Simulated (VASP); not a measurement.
# CdTe (P6_3mc) in VASP: further runs

One crystal, CdTe, is run at these levels: PBE; tasks: single point.

Everything below comes from runs of VASP 6.6.1. Logs are shortened: lines on timing, memory, paths and dates and some standing lists are left out, and cuts for length are marked.

## Step 1: The crystal as given

The structure is hexagonal, space group P6_3mc (No. 186). The conventional cell has a = 4.633 Å, b = 4.633 Å, c = 7.602 Å, α = 90.00°, β = 90.00°, γ = 120.00°. Around Cd (site symmetry 3m) lie 4 Te at 2.84 to 2.85 Å. Te (site symmetry 3m) is surrounded by 4 Cd at 2.84 to 2.85 Å.

Measurements of this composition are mostly on another form, of space group No. 216.

## Step 2: Single point, PBE

INCAR

```
ALGO     = Normal         # electronic algorithm
EDIFF    = 1E-6           # SCF threshold, eV
ENCUT    = 520            # plane-wave cutoff, eV
GGA      = PE             # functional
ISIF     = 2              # what is computed and relaxed
ISMEAR   = 0              # smearing method
LASPH    = T              # aspherical terms in the spheres
LCHARG   = F              # write CHGCAR
LREAL    = F              # projectors in reciprocal space
LWAVE    = F              # write WAVECAR
NBANDS   = 26             # bands
NELM     = 100            # most SCF steps
PREC     = Accurate       # precision mode
SIGMA    = 0.01           # smearing width, eV
```

KPOINTS

```
k-points
0
Gamma
  4 4 2
```

POSCAR

```
CdTe
1.0
    4.6332671500      0.0000000000      0.0000000000
   -2.3166335800      4.0125270600      0.0000000000
    0.0000000000      0.0000000000      7.6024321800
Cd Te
2 2
Direct
    0.3333333300      0.6666666700      0.0003645600
    0.6666666700      0.3333333300      0.5003645600
    0.3333333300      0.6666666700      0.3746354400
    0.6666666700      0.3333333300      0.8746354400
```

Potentials or basis: VASP PAW PBE potentials, release 64 (Cd, Te).

On the command line:

```console
cat potpaw_PBE.64/Cd/POTCAR potpaw_PBE.64/Te/POTCAR > POTCAR
mpirun -np 1 vasp_std > vasp.out
```

OUTCAR:

```text
EDIFF = 1E-6
   ENCUT = 520
   GGA = PE
   ISIF = 2
   ISMEAR = 0
   LASPH = T
   LREAL = F
   NELM = 100
   PREC = Accurate

 ion  position               nearest neighbor table
   1  0.333  0.667  0.000-   4 2.84   4 2.84   4 2.84   3 2.85
   2  0.667  0.333  0.500-   3 2.84   3 2.84   3 2.84   4 2.85
   3  0.333  0.667  0.375-   2 2.84   2 2.84   2 2.84   1 2.85
   4  0.667  0.333  0.875-   1 2.84   1 2.84   1 2.84   2 2.85

  LATTYP: Found a hexagonal cell.
 ALAT       =     4.6332671500
 C/A-ratio  =     1.6408361387

  Lattice vectors:

 A1 = (   4.6332671500,   0.0000000000,   0.0000000000)
 A2 = (  -2.3166335800,   4.0125270600,   0.0000000000)
 A3 = (   0.0000000000,   0.0000000000,   7.6024321800)

Analysis of symmetry for initial positions (statically):
=====================================================================
 Subroutine PRICEL returns:
 Original cell was already a primitive cell.

 Routine SETGRP: Setting up the symmetry group for a
 hexagonal supercell.

 Subroutine GETGRP returns: Found 12 space group operations
 (whereof  6 operations were pure point group operations)
 out of a pool of 24 trial point group operations.

The static configuration has the point symmetry C_3v.
 The point group associated with its full space group is C_6v.

Analysis of symmetry for dynamics (positions and initial velocities):
=====================================================================
 Subroutine PRICEL returns:
 Original cell was already a primitive cell.

 Routine SETGRP: Setting up the symmetry group for a
 hexagonal supercell.

 Subroutine GETGRP returns: Found 12 space group operations
 (whereof  6 operations were pure point group operations)
 out of a pool of 24 trial point group operations.

The dynamic configuration has the point symmetry C_3v.
 The point group associated with its full space group is C_6v.

 Subroutine INISYM returns: Found 12 space group operations
 (whereof  6 operations are pure point group operations),
 and found     1 'primitive' translations

----------------------------------------------------------------------------------------

                                     Primitive cell

  volume of cell :     141.3377

  direct lattice vectors                    reciprocal lattice vectors
     4.633267150  0.000000000  0.000000000     0.215830421  0.124609752  0.000000000
    -2.316633580  4.012527060  0.000000000     0.000000000  0.249219503  0.000000000
     0.000000000  0.000000000  7.602432180     0.000000000  0.000000000  0.131536852

  length of vectors
     4.633267150  4.633267157  7.602432180     0.249219503  0.249219503  0.131536852

  position of ions in fractional coordinates (direct lattice)
     0.333333330  0.666666670  0.000364560
     0.666666670  0.333333330  0.500364560
     0.333333330  0.666666670  0.374635440
     0.666666670  0.333333330  0.874635440

  ion indices of the primitive-cell ions
   primitive index   ion index
                 1           1
                 2           2
                 3           3
                 4           4

----------------------------------------------------------------------------------------

 KPOINTS: k-points

Automatic generation of k-mesh.
 Grid dimensions read from file:
 generate k-points for:    4    4    2

 Generating k-lattice:

  Cartesian coordinates                     Fractional coordinates (reciprocal lattice)
     0.053957605  0.031152438  0.000000000     0.250000000  0.000000000  0.000000000
     0.000000000  0.062304876  0.000000000     0.000000000  0.250000000  0.000000000
     0.000000000  0.000000000  0.065768426     0.000000000  0.000000000  0.500000000

  Length of vectors
     0.062304876  0.062304876  0.065768426

  Shift w.r.t. Gamma in fractional coordinates (k-lattice)
     0.000000000  0.000000000  0.000000000

 Subroutine IBZKPT returns following result:
 ===========================================

 Found      8 irreducible k-points:

 Following reciprocal coordinates:
            Coordinates               Weight
  0.000000  0.000000  0.000000      1.000000
  0.250000  0.000000  0.000000      6.000000
  0.500000  0.000000  0.000000      3.000000
  0.250000  0.250000  0.000000      6.000000
  0.000000  0.000000  0.500000      1.000000
  0.250000  0.000000  0.500000      6.000000
  0.500000  0.000000  0.500000      3.000000
  0.250000  0.250000  0.500000      6.000000
   k-points           NKPTS =      8   k-points in BZ     NKDIM =      8   number of bands    NBANDS=     26
   number of dos      NEDOS =    301   number of ions     NIONS =      4
   total plane-waves  NPLWV =  77760
   dimension x,y,z NGX =    36 NGY =   36 NGZ =   60
   dimension x,y,z NGXF=    72 NGYF=   72 NGZF=  120
   ions per type =               2   2
   NGX,Y,Z   is equivalent  to a cutoff of  12.92, 12.92, 13.12 a.u.
   NGXF,Y,Z  is equivalent  to a cutoff of  25.83, 25.83, 26.24 a.u.
 SYSTEM =  unknown system
   PREC   = accura    normal or accurate (medium, high low for compatibility)
   ISTART =      0    job   : 0-new  1-cont  2-samecut
   ICHARG =      2    charge: 1-file 2-atom 10-const
   ISPIN  =      1    spin polarized calculation?
   LNONCOLLINEAR =      F non collinear calculations
   LSORBIT =      F    spin-orbit coupling
   LASPH  =      T    aspherical Exc in radial PAW
   ENCUT  =  520.0 eV  38.22 Ry    6.18 a.u.   8.61  8.61 14.14*2*pi/ulx,y,z
   NELM   =    100;   NELMIN=  2; NELMDL= -5     # of ELM steps
   EDIFF  = 0.1E-05   stopping-criterion for ELM
   LREAL  =      F    real-space projection
   EDIFFG = 0.1E-04   stopping-criterion for IOM
   NSW    =      0    number of steps for IOM
   IBRION =     -1    ionic relax: 0-MD 1-quasi-New 2-CG
   NFREE  =      0    steps in history (QN), initial steepest desc. (CG)
   ISIF   =      2    stress and relaxation
   ISYM   =      2    0-nonsym 1-usesym 2-fastsym
   POTIM  = 0.5000    time-step for ionic-motion
   TEBEG  =    0.0;   TEEND  =   0.0 temperature during run
   PSTRESS=    0.0 pullay stress
   NELECT =      36.0000    total number of electrons
   NUPDOWN=      -1.0000    fix difference up-down
   EMIN   =  10.00;   EMAX   =-10.00  energy-range for DOS
   EFERMI =   0.00;   METHOD = LEGACY
   ISMEAR =     0;   SIGMA  =   0.01  broadening in eV -4-tet -1-fermi 0-gaus
   EFERMI_NEDOS =   21; number of points for ismear=-14 and -15
   IALGO  =     38    algorithm
   IMIX   =      4    mixing-type and parameters
     AMIX     =   0.40;   BMIX     =  1.00
     AMIX_MAG =   1.60;   BMIX_MAG =  1.00
  volume/ion in A,a.u.               =      35.33       238.45
  Fermi-wavevector in a.u.,A,eV,Ry     =   1.037743  1.961049 14.652250  1.076910
  Thomas-Fermi vector in A             =   2.172195
   LORBIT       =      0    0 simple, 1 ext, 2 COOP (PROOUT), +10 PAW based schemes
   GGA     = PE    functional components
   LHFCALC =     F    Hartree Fock is set to
   AEXX    =    0.0000 exact exchange contribution
   IVDW    =     0    specifies the selected vdW correction
   LEPSILON=     F    determine dielectric tensor
   LRPA    =     F    only Hartree local field effects (RPA)
 non-spin polarized calculation
 Gauss-broadening in eV      SIGMA  =   0.01
  energy-cutoff  :      520.00
  volume of cell :      141.34
 maximum number of plane-waves:      3833
 NGX is ok and might be reduce to    36
   NGX = 17   NGY = 17   NGZ = 29

 number of electron      36.0000005 magnetization

 Free energy of the ion-electron system (eV)
  ---------------------------------------------------
  ext. energy  EPLUGINS =         0.00000000
  ---------------------------------------------------
  free energy    TOTEN  =        -9.53505827 eV

  energy without entropy =       -9.53505827  energy(sigma->0) =       -9.53505827

 E-fermi :   2.1270     XC(G=0):  -8.4072

 val. band max:        2.0449522273   @ k =   0.0000   0.0000   0.0000
 cond. band min:       2.7293106913   @ k =   0.0000   0.0000   0.0000
 fundamental gap:      0.6843584640
 Fermi energy:         2.1269657516

 k-point     1 :       0.0000    0.0000    0.0000
  band No.  band energies     occupation
      1      -8.9392      2.00000
      2      -8.5763      2.00000
      3      -6.1540      2.00000
      4      -6.1472      2.00000
      5      -6.1472      2.00000
      6      -6.1051      2.00000
[... 18 lines left out ...]
     25       7.7305      0.00000
     26       9.3567      0.00000

 k-point     2 :       0.2500    0.0000    0.0000
  band No.  band energies     occupation
      1      -8.7713      2.00000
      2      -8.5090      2.00000
      3      -6.1232      2.00000
      4      -6.1166      2.00000
      5      -6.0620      2.00000
      6      -6.0613      2.00000
[... 18 lines left out ...]
     25       8.4000      0.00000
     26       8.9212      0.00000

 k-point     3 :       0.5000    0.0000    0.0000
  band No.  band energies     occupation
      1      -8.5790      2.00000
      2      -8.4676      2.00000
      3      -6.0985      2.00000
      4      -6.0947      2.00000
      5      -6.0205      2.00000
      6      -6.0104      2.00000
[... 18 lines left out ...]
     25       9.3382      0.00000
     26      10.3315      0.00000

 k-point     4 :       0.2500    0.2500    0.0000
  band No.  band energies     occupation
      1      -8.5802      2.00000
      2      -8.4686      2.00000
      3      -6.1064      2.00000
      4      -6.0773      2.00000
      5      -6.0323      2.00000
      6      -6.0234      2.00000
[... 18 lines left out ...]
     25       8.6874      0.00000
     26       9.1858      0.00000

 k-point     5 :       0.0000    0.0000    0.5000
  band No.  band energies     occupation
      1      -8.7532      2.00000
      2      -8.7532      2.00000
      3      -6.1284      2.00000
      4      -6.1284      2.00000
      5      -6.1284      2.00000
      6      -6.1284      2.00000
[... 18 lines left out ...]
     25       7.2470      0.00000
     26       7.2470      0.00000

 k-point     6 :       0.2500    0.0000    0.5000
  band No.  band energies     occupation
      1      -8.6329      2.00000
      2      -8.6329      2.00000
      3      -6.0926      2.00000
      4      -6.0926      2.00000
      5      -6.0896      2.00000
      6      -6.0896      2.00000
[... 18 lines left out ...]
     25       8.0541      0.00000
     26       8.0541      0.00000

 k-point     7 :       0.5000    0.0000    0.5000
  band No.  band energies     occupation
      1      -8.5152      2.00000
      2      -8.5152      2.00000
      3      -6.0762      2.00000
      4      -6.0762      2.00000
      5      -6.0560      2.00000
      6      -6.0560      2.00000
[... 18 lines left out ...]
     25       9.1624      0.00000
     26       9.1624      0.00000

 k-point     8 :       0.2500    0.2500    0.5000
  band No.  band energies     occupation
      1      -8.5161      2.00000
      2      -8.5161      2.00000
      3      -6.0707      2.00000
      4      -6.0707      2.00000
      5      -6.0581      2.00000
      6      -6.0581      2.00000
[... 18 lines left out ...]
     25       8.3742      0.00000
     26       8.3742      0.00000

------------------------ aborting loop because EDIFF is reached ----------------------------------------

  FORCE on cell =-STRESS in cart. coord.  units (eV):
  Direction    XX          YY          ZZ          XY          YZ          ZX
  --------------------------------------------------------------------------------------
  -------------------------------------------------------------------------------------
  Total        1.1072631      1.1072631      0.8267772     -0.0000000      0.0000000      0.0000000
  in kB       12.5517284     12.5517284      9.3721924     -0.0000000      0.0000000      0.0000000
  external PRESSURE =      11.4918831 kB  Pullay stress =       0.0000000 kB

 VOLUME and BASIS-vectors are now :
 -----------------------------------------------------------------------------
  energy-cutoff  :      520.00
  volume of cell :      141.34
      direct lattice vectors                 reciprocal lattice vectors
     4.633267150  0.000000000  0.000000000     0.215830421  0.124609752  0.000000000
    -2.316633580  4.012527060  0.000000000     0.000000000  0.249219503  0.000000000
     0.000000000  0.000000000  7.602432180     0.000000000  0.000000000  0.131536852

 POSITION                                       TOTAL-FORCE (eV/Angst)
 -----------------------------------------------------------------------------------
     -0.00000      2.67502      0.00277        -0.000000      0.000000      0.020298
      2.31663      1.33751      3.80399        -0.000000      0.000000      0.020298
     -0.00000      2.67502      2.84814         0.000000     -0.000000     -0.020298
      2.31663      1.33751      6.64936        -0.000000      0.000000     -0.020298
 -----------------------------------------------------------------------------------
    total drift:                               -0.000013      0.000007     -0.000288

  FREE ENERGIE OF THE ION-ELECTRON SYSTEM (eV)
  ---------------------------------------------------
  free  energy   TOTEN  =        -9.5350582711 eV

  energy  without entropy=       -9.5350582711  energy(sigma->0) =       -9.53505827
```

Wall time 27 s (1 thread of Intel Xeon Platinum 8488C (Sapphire Rapids), shared host); peak memory 0.25 GiB.

What came out:

* Free energy: -9.5351 eV
* Pressure: 1.1 GPa
* Largest force: 0.020 eV/Å
* Band gap on the k mesh: 0.68 eV, direct

Forces in eV/Å, atoms in the order of the input:
```
Cd   0.000  0.000  0.020
Cd   0.000  0.000  0.020
Te   0.000  0.000 -0.020
Te   0.000  0.000 -0.020
```

Stress tensor (GPa, compression positive):
```
1.26 0.00 0.00
0.00 1.26 0.00
0.00 0.00 0.94
```

Caveat: spin-orbit coupling is left out, which moves the levels of the heavy elements.

## Step 3: Single point, PBE

INCAR

```
  PREC = Accurate
  ENCUT = 520
  EDIFF = 1E-6
  ISMEAR = 0
  SIGMA = 0.01
  LREAL = F
  LASPH = T
  NELM = 100
  ALGO = Normal
  ISIF = 2
  LWAVE = F
  LCHARG = F
  GGA = PE
  NBANDS = 26
```

KPOINTS

```
regular mesh
0
Gamma
  2 2 1
```

POSCAR is that of step 2.

Potentials or basis: VASP PAW PBE potentials, release 64 (Cd, Te).

On the command line:

```console
cat potpaw_PBE.64/Cd/POTCAR potpaw_PBE.64/Te/POTCAR > POTCAR
mpirun -np 1 vasp_std > vasp.out
```

Run time: 12 s. Hardware: 1 thread of Intel Xeon Platinum 8488C (Sapphire Rapids), shared host; peak memory 0.24 GiB.

The run converged. Its results:

```
Free energy            : -8.4804 eV
Pressure               : 2.3 GPa
Largest force          : 0.172 eV/Å
Band gap on the k mesh : 0.62 eV, direct
```

Forces on the atoms (eV/Å):
```
Cd   0.000  0.000  0.172
Cd   0.000  0.000  0.172
Te   0.000  0.000 -0.172
Te   0.000  0.000 -0.172
```

Stress tensor (GPa, compression positive):
```
 4.34  0.00  0.00
 0.00  4.34  0.00
 0.00  0.00 -1.83
```

Levels at points of the mesh, in eV from the valence-band top:
```csv
k point,band 14,band 15,band 16,band 17,band 18,band 19,band 20,band 21,band 22,band 23
"(0.00, 0.00, 0.00)",-0.75,-0.75,-0.07,0.00,0.00,0.62,1.52,4.46,4.46,4.68
"(0.50, 0.00, 0.00)",-3.70,-2.59,-1.77,-1.36,-0.75,2.39,2.57,4.05,5.10,5.46
```

Caveat: the k mesh is coarse (spacing up to 0.83 Å⁻¹), so the values aren't converged; spin-orbit coupling is left out, which moves the levels of the heavy elements.
